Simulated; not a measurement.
# CuAgO2, a database entry at a rescaled volume

```
O Ag Cu
1.0
     6.17228    0.00000    0.00000
     4.92853   -1.42675   -5.67467
     4.92853    1.42675   -5.67467
O Ag Cu
4 2 2
Direct
  0.49520 0.65050 0.65050
  0.99520 0.15050 0.15050
  0.00480 0.84950 0.84950
  0.50480 0.34950 0.34950
  0.00000 0.00000 0.00000
  0.50000 0.50000 0.50000
  0.25000 0.25000 0.25000
  0.75000 0.75000 0.75000
```

The numbers come from plane-wave PAW DFT: r2SCAN, collinear spin, 500 eV, 4×6×6 Γ-centred k points, fermi-dirac occupations (width 0.0467 eV). Nothing was relaxed.

The state carries no moments; the state need not be the lowest.

(1) Is it stable against the elements?

(2) Which atom feels the largest force, and which way?

(3) What do density and ELF say about some of the short contacts?

(4) Is the cell too large or too small?

(5) Which orbitals make up the band edges?

(6) How is the charge shared?

(7) Metal or insulator? Give the gap.

Origin: a database entry at a rescaled volume. Caveats: the input typed no starting moments; the gap is not wide against the smearing.

## Answers

(1) -0.46 eV an atom against the elements' usual phases (free molecules for gases, crystals otherwise, with no correction for O₂ or N₂), so it is bound against them; other compounds may still compete. Relaxing would lower it.

(2) The largest is on O1 (and as large on other atoms): 0.52 eV/Å, components (-0.48, 0.00, -0.21). It makes 60° with the line to a nearest neighbour, Cu7 at 1.90 Å.

(3) O–Cu at 1.90 Å: least valence density 0.75 e/Å³ and ELF 0.28 there. Ag–O at 2.24 Å: least valence density 0.44 e/Å³ and ELF 0.13 there. Both are smooth PAW fields, read partly inside the augmentation spheres.

(4) The pressure is -8.7 GPa (compression positive), so with the atoms held at these fractions the cell would first shrink. The principal stresses -10.8, -9.9, -5.3 GPa differ, so its shape would change too.

(5) Within 0.7 eV of the edges, the states project mainly on O p (47 %), Ag d (30 %) and Cu d (16 %) below the gap and on O p (53 %) and Cu d (34 %) above it.

(6) Bader charges in e: Cu +1.25, Ag +0.69, O -0.97. In the mean Cu gives up most and O takes most.

(7) The gap is 0.07 eV, indirect or between spins (the least direct gap found is 0.26 eV).

Run time: the run behind this (8 atoms in its input) needed 2.9 min on one thread (processor not recorded). The program was a development build.
